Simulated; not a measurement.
**Notes on Zn2In2S5**

```xyz
9
Lattice="3.8284 0.0000 0.0000 -1.9142 3.3155 0.0000 -1.9142 1.1052 15.3368" Properties=species:S:1:pos:R:3 pbc="T T T"
S     0.0000    2.2103   12.5915
S     0.0000    2.2103    6.2421
S     1.9142    1.1052    3.5581
S    -1.9142    3.3155    0.2301
S     1.9142    1.1052    9.2634
In   -1.9142    3.3155    4.8771
In    1.9142    1.1052   11.7020
Zn    1.9142    1.1052    1.1196
Zn    0.0000    2.2103    8.6346
```

Method: PBE, with U_eff = 3.44 eV on In d (all-electron-ortho-atomic projectors), no spin polarisation; PAW, plane waves to 420 eV, 8×8×8 Γ-centred mesh, fermi-dirac occupations (width 0.1 eV), atoms fixed.

What does the stress say?

The pressure is 5.7 GPa (compression positive), so with the atoms held at these fractions the cell would first expand; the forces are large, so a full relaxation may end otherwise. The principal stresses 3.5, 6.8, 6.8 GPa differ, so its shape would change too.

What happens at the Fermi level?

It is a metal on this mesh, though the bands barely overlap, with about 0.49 states/eV a cell as the mean within 0.25 eV of the Fermi level, mostly S p (78 %).

What do density and ELF say about some of the short contacts?

S–Zn at 2.30 Å: least valence density 0.51 e/Å³ and ELF 0.32 there. S–In at 2.38 Å: least valence density 0.55 e/Å³ and ELF 0.33 there. Both are smooth PAW fields, read partly inside the augmentation spheres.

Where is the largest force?

The largest is on Zn9: 1.54 eV/Å, components (0.00, 0.00, -1.54). It makes 106° with the line to a nearest neighbour, S5 at 2.30 Å.

Origin: a database entry at a rescaled volume. Caveats: a Hubbard term without moments, so a magnetic state may lie lower; atoms or cell far from equilibrium.

Run time: the run behind this (9 atoms in its input) took 78 s on one thread (processor not recorded). Command: `dft run input.yaml --threads 1 --pin off --max-ram 2560MiB --backend cpu --events-out ev --progress --plain --runs-dir out`. The program was a development build.
